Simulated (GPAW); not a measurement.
# InAs (F-43m) in GPAW: notebook

One crystal, InAs, is run at these levels: RPBE, revPBE, PBEsol; tasks: relaxation of cell and atoms, single point.

Program: GPAW 26.7.0. These are calculated values, not measurements. Logs are shortened: lines on timing, memory, paths and dates and some standing lists are left out, and cuts for length are marked. The log counts tension as positive stress, the text compression.

**What was measured.**

From a printed reference work, data compilation, for a bulk crystal of InAs at 4.2 K: band gap 0.418 eV (direct).

How close the calculation comes is told below.

## 1. The structure

Symmetry: F-43m, No. 216, cubic system. The conventional cell has a = 6.036 Å, b = 6.036 Å, c = 6.036 Å, α = 90.00°, β = 90.00°, γ = 90.00°. Around In (site symmetry -43m) lie 4 As at 2.61 Å. Around As (site symmetry -43m) lie 4 In at 2.61 Å.

## 2. Relaxation of cell and atoms, RPBE, target pressure 1 GPa, at which the enthalpy is minimised

Input file run.py:

```python
from ase.filters import FrechetCellFilter
from ase.io import read, write
from ase.optimize import FIRE
from ase.units import GPa
from gpaw import GPAW, PW

atoms = read('POSCAR')

calc = GPAW(mode=PW(600),
            xc='RPBE',
            kpts={'size': (8, 8, 8), 'gamma': True},
            occupations={'name': 'fermi-dirac', 'width': 0.05},
            nbands=18,
            convergence={'density': 1e-05, 'forces': 0.0001},
            maxiter=150,
            txt='gpaw.txt')
atoms.calc = calc
opt = FIRE(FrechetCellFilter(atoms, scalar_pressure=1 * GPa), trajectory='relax.traj', logfile='-')
done = opt.run(fmax=0.05, steps=100)
calc.write('gs.gpw')
write('result.traj', atoms)
print('Converged:', done)
print('Cell:', atoms.cell.cellpar().round(4))
print('Volume:', round(atoms.get_volume(), 4))
print(atoms.get_scaled_positions().round(5))
```

Input file POSCAR:

```
InAs
1.0
    0.0000000000      3.0180000000      3.0180000000
    3.0180000000      0.0000000000      3.0180000000
    3.0180000000      3.0180000000      0.0000000000
In As
1 1
Direct
    0.0000000000      0.0000000000      0.0000000000
    0.7500000000      0.7500000000      0.7500000000
```

Potentials or basis: the program's PAW data sets (release 1.2.1) made for this functional, pw.

On the command line:

```sh
$ OMP_NUM_THREADS=1 python run.py
```

gpaw.txt:

```text
__  _  _
 | _ |_)|_||  |
 |__||  | ||/\| - 26.7.0

Input parameters:
  mode=PW(ecut=600.0),
  convergence={'density': 1e-05, 'forces': 0.0001},
  kpts=MonkhorstPack(size=(8, 8, 8), gamma=True),
  maxiter=150,
  nbands=18,
  occupations=Occupations(name='fermi-dirac', width=0.05),
  xc=XC(name='RPBE')

Diagonalizing LCAO Hamiltonian
Converting LCAO to pw mode

                     As

       In

Atoms  # Å, Bohr magnetons
|   | symbol |        x |        y |        z |    initial magnetic moments |
|---|--------|----------|----------|----------|-----------------------------|
| 0 |     In | 0.000000 | 0.000000 | 0.000000 | ( 0.0000,  0.0000,  0.0000) |
| 1 |     As | 4.527000 | 4.527000 | 4.527000 | ( 0.0000,  0.0000,  0.0000) |

Unit cell  # Å
| periodic |        x |        y |        z |  lengths |    angles |
|----------|----------|----------|----------|----------|-----------|
|      yes | 0.000000 | 3.018000 | 3.018000 | 4.268097 | 60.000000 |
|      yes | 3.018000 | 0.000000 | 3.018000 | 4.268097 | 60.000000 |
|      yes | 3.018000 | 3.018000 | 0.000000 | 4.268097 | 60.000000 |

Number of symmetries: 24
Symmetry operations  # r_c * U_cc + t_c -> r_c
|    | kind |            matrix            |
|----|------|------------------------------|
|  0 |  E   |  1, 0, 0,  0, 1, 0,  0, 0, 1 |
|  1 |  σ   |  1, 0, 0,  0, 0, 1,  0, 1, 0 |
|  2 |  σ   |  1, 0,-1,  0, 1,-1,  0, 0,-1 |
|  3 |  C3  |  1, 0,-1,  0, 0,-1,  0, 1,-1 |
|  4 |  C3  |  1,-1, 0,  0,-1, 1,  0,-1, 0 |
|  5 |  σ   |  1,-1, 0,  0,-1, 0,  0,-1, 1 |
|  6 |  σ   |  0, 1, 0,  1, 0, 0,  0, 0, 1 |
|  7 |  C3  |  0, 1, 0,  0, 0, 1,  1, 0, 0 |
|  8 |  C2  |  0, 1,-1,  1, 0,-1,  0, 0,-1 |
[... 226 lines left out ...]
Atoms  # Å, Bohr magnetons
|   | symbol |        x |        y |        z |    initial magnetic moments |
|---|--------|----------|----------|----------|-----------------------------|
| 0 |     In | 0.000000 | 0.000000 | 0.000000 | ( 0.0000,  0.0000,  0.0000) |
| 1 |     As | 4.545736 | 4.545736 | 4.545736 | ( 0.0000,  0.0000,  0.0000) |

Unit cell  # Å
| periodic |        x |         y |         z |  lengths |    angles |
|----------|----------|-----------|-----------|----------|-----------|
|      yes | 0.000000 |  3.030491 |  3.030491 | 4.285761 | 60.000000 |
|      yes | 3.030491 | -0.000000 |  3.030491 | 4.285761 | 60.000000 |
|      yes | 3.030491 |  3.030491 | -0.000000 | 4.285761 | 60.000000 |

Number of symmetries: 24
Symmetry operations  # r_c * U_cc + t_c -> r_c
|    | kind |            matrix            |
|----|------|------------------------------|
|  0 |  E   |  1, 0, 0,  0, 1, 0,  0, 0, 1 |
|  1 |  σ   |  1, 0, 0,  0, 0, 1,  0, 1, 0 |
|  2 |  σ   |  1, 0,-1,  0, 1,-1,  0, 0,-1 |
|  3 |  C3  |  1, 0,-1,  0, 0,-1,  0, 1,-1 |
|  4 |  C3  |  1,-1, 0,  0,-1, 1,  0,-1, 0 |
|  5 |  σ   |  1,-1, 0,  0,-1, 0,  0,-1, 1 |
|  6 |  σ   |  0, 1, 0,  1, 0, 0,  0, 0, 1 |
|  7 |  C3  |  0, 1, 0,  0, 0, 1,  1, 0, 0 |
[... 1703 lines left out ...]
Stress tensor  # eV/Ang^3
|         x |         y |         z |
|-----------|-----------|-----------|
| -0.002570 | -0.000000 | -0.000000 |
| -0.000000 | -0.002570 |  0.000000 |
| -0.000000 |  0.000000 | -0.002570 |

Forces  # eV/Ang
|        x |       y |        z |
|----------|---------|----------|
| -0.00000 | 0.00000 |  0.00000 |  # In   0
| -0.00000 | 0.00000 | -0.00000 |  # As   1

Interpolating wave functions to new cell

                     As
[... 232 lines left out ...]
Stress tensor  # eV/Ang^3
|         x |         y |         z |
|-----------|-----------|-----------|
| -0.003120 |  0.000000 | -0.000000 |
|  0.000000 | -0.003120 | -0.000000 |
| -0.000000 | -0.000000 | -0.003120 |

Forces  # eV/Ang
|       x |        y |        z |
|---------|----------|----------|
| 0.00000 | -0.00000 | -0.00000 |  # In   0
| 0.00000 |  0.00000 |  0.00000 |  # As   1

Interpolating wave functions to new cell

                     As

       In

Atoms  # Å, Bohr magnetons
|   | symbol |        x |        y |        z |    initial magnetic moments |
|---|--------|----------|----------|----------|-----------------------------|
| 0 |     In | 0.000000 | 0.000000 | 0.000000 | ( 0.0000,  0.0000,  0.0000) |
| 1 |     As | 4.663507 | 4.663507 | 4.663507 | ( 0.0000,  0.0000,  0.0000) |

Unit cell  # Å
| periodic |         x |        y |        z |  lengths |    angles |
|----------|-----------|----------|----------|----------|-----------|
|      yes | -0.000000 | 3.109005 | 3.109005 | 4.396797 | 60.000000 |
|      yes |  3.109005 | 0.000000 | 3.109005 | 4.396797 | 60.000000 |
|      yes |  3.109005 | 3.109005 | 0.000000 | 4.396797 | 60.000000 |

Number of symmetries: 24
Symmetry operations  # r_c * U_cc + t_c -> r_c
|    | kind |            matrix            |
|----|------|------------------------------|
|  0 |  E   |  1, 0, 0,  0, 1, 0,  0, 0, 1 |
|  1 |  σ   |  1, 0, 0,  0, 0, 1,  0, 1, 0 |
|  2 |  σ   |  1, 0,-1,  0, 1,-1,  0, 0,-1 |
|  3 |  C3  |  1, 0,-1,  0, 0,-1,  0, 1,-1 |
|  4 |  C3  |  1,-1, 0,  0,-1, 1,  0,-1, 0 |
|  5 |  σ   |  1,-1, 0,  0,-1, 0,  0,-1, 1 |
|  6 |  σ   |  0, 1, 0,  1, 0, 0,  0, 0, 1 |
|  7 |  C3  |  0, 1, 0,  0, 0, 1,  1, 0, 0 |
|  8 |  C2  |  0, 1,-1,  1, 0,-1,  0, 0,-1 |
[... 222 lines left out ...]
Atoms  # Å, Bohr magnetons
|   | symbol |        x |        y |        z |    initial magnetic moments |
|---|--------|----------|----------|----------|-----------------------------|
| 0 |     In | 0.000000 | 0.000000 | 0.000000 | ( 0.0000,  0.0000,  0.0000) |
| 1 |     As | 4.659588 | 4.659588 | 4.659588 | ( 0.0000,  0.0000,  0.0000) |

Unit cell  # Å
| periodic |         x |         y |         z |  lengths |    angles |
|----------|-----------|-----------|-----------|----------|-----------|
|      yes | -0.000000 |  3.106392 |  3.106392 | 4.393101 | 60.000000 |
|      yes |  3.106392 | -0.000000 |  3.106392 | 4.393101 | 60.000000 |
|      yes |  3.106392 |  3.106392 | -0.000000 | 4.393101 | 60.000000 |

Number of symmetries: 24
Symmetry operations  # r_c * U_cc + t_c -> r_c
|    | kind |            matrix            |
|----|------|------------------------------|
|  0 |  E   |  1, 0, 0,  0, 1, 0,  0, 0, 1 |
|  1 |  σ   |  1, 0, 0,  0, 0, 1,  0, 1, 0 |
|  2 |  σ   |  1, 0,-1,  0, 1,-1,  0, 0,-1 |
|  3 |  C3  |  1, 0,-1,  0, 0,-1,  0, 1,-1 |
|  4 |  C3  |  1,-1, 0,  0,-1, 1,  0,-1, 0 |
|  5 |  σ   |  1,-1, 0,  0,-1, 0,  0,-1, 1 |
|  6 |  σ   |  0, 1, 0,  1, 0, 0,  0, 0, 1 |
|  7 |  C3  |  0, 1, 0,  0, 0, 1,  1, 0, 0 |
|  8 |  C2  |  0, 1,-1,  1, 0,-1,  0, 0,-1 |
[... 453 lines left out ...]
Stress tensor  # eV/Ang^3
|         x |         y |         z |
|-----------|-----------|-----------|
| -0.005349 |  0.000000 |  0.000000 |
|  0.000000 | -0.005349 |  0.000000 |
|  0.000000 |  0.000000 | -0.005349 |

Forces  # eV/Ang
|        x |        y |       z |
|----------|----------|---------|
|  0.00000 | -0.00000 | 0.00000 |  # In   0
| -0.00000 | -0.00000 | 0.00000 |  # As   1

# Writing to gs.gpw (mode='')
```

Run time: 2.6 min. Hardware: 1 thread of Arm Neoverse V1, shared host; peak memory 0.27 GiB.

Results:

```
Free energy                                            : -7.2842 eV
Relaxed volume                                         : 29.89 Å³/atom
Relaxed cell                                           : a = 4.389 Å, b = 4.389 Å, c = 4.389 Å, α = 60.00°, β = 60.00°, γ = 60.00°
Space group after relaxing (to 0.05 Å)                 : F-43m (No. 216)
Energy change on relaxing (the enthalpy is what falls) : -47.8 meV/atom
Ionic steps                                            : 12
Pressure after relaxing                                : 0.9 GPa
Band gap on the k mesh                                 : none (metal or under the smearing width)
```

Step by step:
| step | energy change (eV) | largest force (eV/Å) | pressure (GPa) | volume (Å³) |
| --- | --- | --- | --- | --- |
| 1 | 0.0000 | 0.0000 | 5.81 | 54.98 |
| 2 | -0.0232 | 0.0000 | 4.96 | 55.66 |
| 3 | -0.0572 | 0.0000 | 3.51 | 56.94 |
| 4 | -0.0857 | 0.0000 | 1.84 | 58.64 |
| 5 | -0.0983 | 0.0000 | 0.27 | 60.53 |
| 6 | -0.0982 | 0.0000 | 0.30 | 60.50 |
| 7 | -0.0981 | 0.0000 | 0.34 | 60.44 |
| 8 | -0.0979 | 0.0000 | 0.41 | 60.35 |
| 9 | -0.0975 | 0.0000 | 0.50 | 60.24 |
| 10 | -0.0970 | 0.0000 | 0.61 | 60.10 |
| 11 | -0.0964 | 0.0000 | 0.73 | 59.95 |
| 12 | -0.0955 | 0.0000 | 0.86 | 59.79 |

Final structure:
```yaml
crystal:
  lattice:
    - [0.00000, 3.10358, 3.10358]
    - [3.10358, 0.00000, 3.10358]
    - [3.10358, 3.10358, 0.00000]
  atoms:
    - { symbol: In, position: [0.00000, 0.00000, 0.00000] }
    - { symbol: As, position: [0.75000, 0.75000, 0.75000] }
```

Caveat: the real-space grid changes only in steps as the cell moves; this crystal is a semiconductor, whose small gap the functional closes, so the metal is an error of the method. RPBE and its kin give volumes clearly too large for solids.

## 3. Relaxation of cell and atoms, revPBE

Edit run.py of step 2 so:

```diff
@@ -2,4 +2,3 @@
 from ase.io import read, write
-from ase.optimize import FIRE
-from ase.units import GPa
+from ase.optimize import BFGS
 from gpaw import GPAW, PW
@@ -9,3 +8,3 @@
 calc = GPAW(mode=PW(600),
-            xc='RPBE',
+            xc='revPBE',
             kpts={'size': (8, 8, 8), 'gamma': True},
@@ -17,4 +16,4 @@
 atoms.calc = calc
-opt = FIRE(FrechetCellFilter(atoms, scalar_pressure=1 * GPa), trajectory='relax.traj', logfile='-')
-done = opt.run(fmax=0.05, steps=100)
+opt = BFGS(FrechetCellFilter(atoms), trajectory='relax.traj', logfile='-')
+done = opt.run(fmax=0.02, steps=60)
 calc.write('gs.gpw')
```

POSCAR is that of step 2.

Potentials or basis: the program's PAW data sets (release 1.2.1) made for this functional, pw.

On the command line:

```sh
$ OMP_NUM_THREADS=1 python run.py
```

gpaw.txt:

```text
__  _  _
 | _ |_)|_||  |
 |__||  | ||/\| - 26.7.0

Input parameters:
  mode=PW(ecut=600.0),
  convergence={'density': 1e-05, 'forces': 0.0001},
  kpts=MonkhorstPack(size=(8, 8, 8), gamma=True),
  maxiter=150,
  nbands=18,
  occupations=Occupations(name='fermi-dirac', width=0.05),
  xc=XC(name='revPBE')

Diagonalizing LCAO Hamiltonian
Converting LCAO to pw mode

                     As

       In

Atoms  # Å, Bohr magnetons
|   | symbol |        x |        y |        z |    initial magnetic moments |
|---|--------|----------|----------|----------|-----------------------------|
| 0 |     In | 0.000000 | 0.000000 | 0.000000 | ( 0.0000,  0.0000,  0.0000) |
| 1 |     As | 4.527000 | 4.527000 | 4.527000 | ( 0.0000,  0.0000,  0.0000) |

Unit cell  # Å
| periodic |        x |        y |        z |  lengths |    angles |
|----------|----------|----------|----------|----------|-----------|
|      yes | 0.000000 | 3.018000 | 3.018000 | 4.268097 | 60.000000 |
|      yes | 3.018000 | 0.000000 | 3.018000 | 4.268097 | 60.000000 |
|      yes | 3.018000 | 3.018000 | 0.000000 | 4.268097 | 60.000000 |

Number of symmetries: 24
Symmetry operations  # r_c * U_cc + t_c -> r_c
|    | kind |            matrix            |
|----|------|------------------------------|
|  0 |  E   |  1, 0, 0,  0, 1, 0,  0, 0, 1 |
|  1 |  σ   |  1, 0, 0,  0, 0, 1,  0, 1, 0 |
|  2 |  σ   |  1, 0,-1,  0, 1,-1,  0, 0,-1 |
|  3 |  C3  |  1, 0,-1,  0, 0,-1,  0, 1,-1 |
|  4 |  C3  |  1,-1, 0,  0,-1, 1,  0,-1, 0 |
|  5 |  σ   |  1,-1, 0,  0,-1, 0,  0,-1, 1 |
|  6 |  σ   |  0, 1, 0,  1, 0, 0,  0, 0, 1 |
|  7 |  C3  |  0, 1, 0,  0, 0, 1,  1, 0, 0 |
|  8 |  C2  |  0, 1,-1,  1, 0,-1,  0, 0,-1 |
|  9 |  S4  |  0, 1,-1,  0, 0,-1,  1, 0,-1 |
| 10 |  C3  |  0, 0, 1,  1, 0, 0,  0, 1, 0 |
| 11 |  σ   |  0, 0, 1,  0, 1, 0,  1, 0, 0 |
| 12 |  S4  |  0, 0,-1,  1, 0,-1,  0, 1,-1 |
| 13 |  C3  |  0, 0,-1,  0, 1,-1,  1, 0,-1 |
[... 216 lines left out ...]
                     As

       In

Atoms  # Å, Bohr magnetons
|   | symbol |         x |        y |         z |    initial magnetic moments |
|---|--------|-----------|----------|-----------|-----------------------------|
| 0 |     In | -0.000000 | 0.000000 | -0.000000 | ( 0.0000,  0.0000,  0.0000) |
| 1 |     As |  4.556657 | 4.556657 |  4.556657 | ( 0.0000,  0.0000,  0.0000) |

Unit cell  # Å
| periodic |        x |        y |        z |  lengths |    angles |
|----------|----------|----------|----------|----------|-----------|
|      yes | 0.000000 | 3.037771 | 3.037771 | 4.296057 | 60.000000 |
|      yes | 3.037771 | 0.000000 | 3.037771 | 4.296057 | 60.000000 |
|      yes | 3.037771 | 3.037771 | 0.000000 | 4.296057 | 60.000000 |

Number of symmetries: 24
Symmetry operations  # r_c * U_cc + t_c -> r_c
|    | kind |            matrix            |
|----|------|------------------------------|
|  0 |  E   |  1, 0, 0,  0, 1, 0,  0, 0, 1 |
|  1 |  σ   |  1, 0, 0,  0, 0, 1,  0, 1, 0 |
|  2 |  σ   |  1, 0,-1,  0, 1,-1,  0, 0,-1 |
|  3 |  C3  |  1, 0,-1,  0, 0,-1,  0, 1,-1 |
|  4 |  C3  |  1,-1, 0,  0,-1, 1,  0,-1, 0 |
|  5 |  σ   |  1,-1, 0,  0,-1, 0,  0,-1, 1 |
|  6 |  σ   |  0, 1, 0,  1, 0, 0,  0, 0, 1 |
|  7 |  C3  |  0, 1, 0,  0, 0, 1,  1, 0, 0 |
|  8 |  C2  |  0, 1,-1,  1, 0,-1,  0, 0,-1 |
|  9 |  S4  |  0, 1,-1,  0, 0,-1,  1, 0,-1 |
| 10 |  C3  |  0, 0, 1,  1, 0, 0,  0, 1, 0 |
| 11 |  σ   |  0, 0, 1,  0, 1, 0,  1, 0, 0 |
| 12 |  S4  |  0, 0,-1,  1, 0,-1,  0, 1,-1 |
| 13 |  C3  |  0, 0,-1,  0, 1,-1,  1, 0,-1 |
[... 200 lines left out ...]
Stress tensor  # eV/Ang^3
|         x |         y |         z |
|-----------|-----------|-----------|
| -0.025072 |  0.000000 |  0.000000 |
|  0.000000 | -0.025072 | -0.000000 |
|  0.000000 | -0.000000 | -0.025072 |

Forces  # eV/Ang
|        x |       y |        z |
|----------|---------|----------|
| -0.00000 | 0.00000 | -0.00000 |  # In   0
|  0.00000 | 0.00000 |  0.00000 |  # As   1

Interpolating wave functions to new cell

                     As

       In

Atoms  # Å, Bohr magnetons
|   | symbol |         x |        y |         z |    initial magnetic moments |
|---|--------|-----------|----------|-----------|-----------------------------|
| 0 |     In | -0.000000 | 0.000000 | -0.000000 | ( 0.0000,  0.0000,  0.0000) |
| 1 |     As |  4.656693 | 4.656693 |  4.656693 | ( 0.0000,  0.0000,  0.0000) |

Unit cell  # Å
| periodic |        x |         y |         z |  lengths |    angles |
|----------|----------|-----------|-----------|----------|-----------|
|      yes | 0.000000 |  3.104462 |  3.104462 | 4.390372 | 60.000000 |
|      yes | 3.104462 | -0.000000 |  3.104462 | 4.390372 | 60.000000 |
|      yes | 3.104462 |  3.104462 | -0.000000 | 4.390372 | 60.000000 |

Number of symmetries: 24
Symmetry operations  # r_c * U_cc + t_c -> r_c
|    | kind |            matrix            |
|----|------|------------------------------|
|  0 |  E   |  1, 0, 0,  0, 1, 0,  0, 0, 1 |
|  1 |  σ   |  1, 0, 0,  0, 0, 1,  0, 1, 0 |
|  2 |  σ   |  1, 0,-1,  0, 1,-1,  0, 0,-1 |
|  3 |  C3  |  1, 0,-1,  0, 0,-1,  0, 1,-1 |
|  4 |  C3  |  1,-1, 0,  0,-1, 1,  0,-1, 0 |
|  5 |  σ   |  1,-1, 0,  0,-1, 0,  0,-1, 1 |
|  6 |  σ   |  0, 1, 0,  1, 0, 0,  0, 0, 1 |
|  7 |  C3  |  0, 1, 0,  0, 0, 1,  1, 0, 0 |
|  8 |  C2  |  0, 1,-1,  1, 0,-1,  0, 0,-1 |
|  9 |  S4  |  0, 1,-1,  0, 0,-1,  1, 0,-1 |
| 10 |  C3  |  0, 0, 1,  1, 0, 0,  0, 1, 0 |
| 11 |  σ   |  0, 0, 1,  0, 1, 0,  1, 0, 0 |
| 12 |  S4  |  0, 0,-1,  1, 0,-1,  0, 1,-1 |
| 13 |  C3  |  0, 0,-1,  0, 1,-1,  1, 0,-1 |
[... 216 lines left out ...]
                     As

       In

Atoms  # Å, Bohr magnetons
|   | symbol |        x |        y |         z |    initial magnetic moments |
|---|--------|----------|----------|-----------|-----------------------------|
| 0 |     In | 0.000000 | 0.000000 | -0.000000 | ( 0.0000,  0.0000,  0.0000) |
| 1 |     As | 4.668467 | 4.668467 |  4.668467 | ( 0.0000,  0.0000,  0.0000) |

Unit cell  # Å
| periodic |        x |         y |         z |  lengths |    angles |
|----------|----------|-----------|-----------|----------|-----------|
|      yes | 0.000000 |  3.112311 |  3.112311 | 4.401473 | 60.000000 |
|      yes | 3.112311 | -0.000000 |  3.112311 | 4.401473 | 60.000000 |
|      yes | 3.112311 |  3.112311 | -0.000000 | 4.401473 | 60.000000 |

Number of symmetries: 24
Symmetry operations  # r_c * U_cc + t_c -> r_c
|    | kind |            matrix            |
|----|------|------------------------------|
|  0 |  E   |  1, 0, 0,  0, 1, 0,  0, 0, 1 |
|  1 |  σ   |  1, 0, 0,  0, 0, 1,  0, 1, 0 |
|  2 |  σ   |  1, 0,-1,  0, 1,-1,  0, 0,-1 |
|  3 |  C3  |  1, 0,-1,  0, 0,-1,  0, 1,-1 |
|  4 |  C3  |  1,-1, 0,  0,-1, 1,  0,-1, 0 |
|  5 |  σ   |  1,-1, 0,  0,-1, 0,  0,-1, 1 |
|  6 |  σ   |  0, 1, 0,  1, 0, 0,  0, 0, 1 |
|  7 |  C3  |  0, 1, 0,  0, 0, 1,  1, 0, 0 |
|  8 |  C2  |  0, 1,-1,  1, 0,-1,  0, 0,-1 |
|  9 |  S4  |  0, 1,-1,  0, 0,-1,  1, 0,-1 |
| 10 |  C3  |  0, 0, 1,  1, 0, 0,  0, 1, 0 |
| 11 |  σ   |  0, 0, 1,  0, 1, 0,  1, 0, 0 |
| 12 |  S4  |  0, 0,-1,  1, 0,-1,  0, 1,-1 |
| 13 |  C3  |  0, 0,-1,  0, 1,-1,  1, 0,-1 |
[... 207 lines left out ...]
Forces  # eV/Ang
|        x |        y |        z |
|----------|----------|----------|
| -0.00000 | -0.00000 | -0.00000 |  # In   0
|  0.00000 |  0.00000 |  0.00000 |  # As   1

# Writing to gs.gpw (mode='')
```

It took 60 s on 1 thread of Arm Neoverse V1, shared host; peak memory 0.23 GiB.

Results:

| Item | Value |
| --- | --- |
| Free energy | -7.3832 eV |
| Relaxed volume | 30.15 Å³/atom |
| Relaxed cell | a = 4.401 Å, b = 4.401 Å, c = 4.401 Å, α = 60.00°, β = 60.00°, γ = 60.00° |
| Space group after relaxing (to 0.05 Å) | F-43m (No. 216) |
| Energy gained by relaxing | 41.3 meV/atom |
| Ionic steps | 4 |
| Pressure after relaxing | 0.0 GPa |
| Band gap on the k mesh | none (metal or under the smearing width) |

The path:
```
step  energy change (eV)  largest force (eV/Å)  pressure (GPa)  volume (Å³)
   1              0.0000                0.0000            5.33        54.98
   2             -0.0319                0.0000            4.02        56.07
   3             -0.0820                0.0000            0.39        59.84
   4             -0.0827                0.0000            0.04        60.29
```

Final structure:
```
In As
1.0
     0.00000    3.11231    3.11231
     3.11231    0.00000    3.11231
     3.11231    3.11231    0.00000
In As
1 1
Direct
  0.00000 0.00000 0.00000
  0.75000 0.75000 0.75000
```

Caveat: the real-space grid changes only in steps as the cell moves; this crystal is a semiconductor, whose small gap the functional closes, so the metal is an error of the method. revPBE gives volumes clearly too large for solids.

(Continued in part 2 of 2.)
